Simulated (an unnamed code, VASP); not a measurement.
Given: the input of a run of VASP 6.6.1 on AgI.

Contents of INCAR:

```
SYSTEM = AgI
ALGO = Normal ; EDIFF = 1E-7
ENCUT = 520 ; GGA = PE
ISIF = 2 ; ISMEAR = -1
LASPH = .True. ; LCHARG = .True.
LELF = .True. ; LREAL = .False.
LVHAR = .True. ; LWAVE = .False.
NBANDS = 16 ; NELM = 100
PREC = Accurate ; SIGMA = 0.05
```

Contents of KPOINTS:

```
k-points
0
Gamma
  8 8 8
  0 0 0
```

POSCAR

```
AgI
1.0
    0.0000000000      3.0845000000      3.0845000000
    3.0845000000      0.0000000000      3.0845000000
    3.0845000000      3.0845000000      0.0000000000
I Ag
1 1
Direct
    0.4902530000      0.5013740000      0.5043050000
    0.0158450000     -0.0038630000     -0.0057080000
```

Potentials or basis: VASP PAW PBE potentials, release 64 (I, Ag).

The run is started by

```bash
$ cat potpaw_PBE.64/I/POTCAR potpaw_PBE.64/Ag/POTCAR > POTCAR
$ mpirun -np 1 vasp_std > vasp.out
```

Problem. Translate it to the unnamed code. Potentials there: unnamed-code PAW.

Solution. As run (the cutoff follows the program's own potentials):

The input input.yaml:

```yaml
crystal:
  lattice:
    - [0.0, 3.0845, 3.0845]
    - [3.0845, 0.0, 3.0845]
    - [3.0845, 3.0845, 0.0]
  atoms:
    - { symbol: I, position: [0.490253, 0.501374, 0.504305] }
    - { symbol: Ag, position: [0.015845, -0.003863, -0.005708] }
hamiltonian:
  xc: pbe
  pseudopotentials: { kind: paw }
kpoints:
  mp_grid: { grid: [8, 8, 8] }
scf:
  occupations: { method: fermi_dirac, width: 0.05 }
output:
  forces: true
  stress: true
  eigenvalues: true
```

Potentials or basis: unnamed-code PAW.

Command:

```sh
$ dft run input.yaml --threads 1 --pin off --max-ram 3584MiB --backend cpu --events-out ev --progress --plain --runs-dir out
```

Both were run:

|  | VASP | unnamed code | unnamed code less VASP |
| --- | --- | --- | --- |
| gap on the k mesh at the Fermi level (eV) | 0.74 | 0.74 | -0.001 |
| least direct gap on the mesh (eV) | 2.24 | 2.24 | +0.002 |
| pressure (GPa) | -0.1 | -0.1 | +0.05 |
| rms of the force components (eV/Å) | 0.025 | 0.025 | +0.0006 |

Atom by atom the forces differ by 0.001 eV/Å (rms over components). With one functional, cell and mesh, what is left measures potentials, basis and numerics. The two sets of potentials don't hold the same shells in valence.

Caveats: spin-orbit coupling is left out, which moves the levels of the heavy elements. A k mesh can miss the band edges.

How long it took:

- unnamed code: 18 s of wall time on 1 thread of an Intel Xeon at 2.3 GHz, started by `dft run input.yaml --threads 1 --pin off --max-ram 3584MiB --backend cpu --events-out ev --progress --plain --runs-dir out`.

Each run was timed once on a shared host, so it is rough. A time includes anything else that the run computed. The unnamed code was a development build.
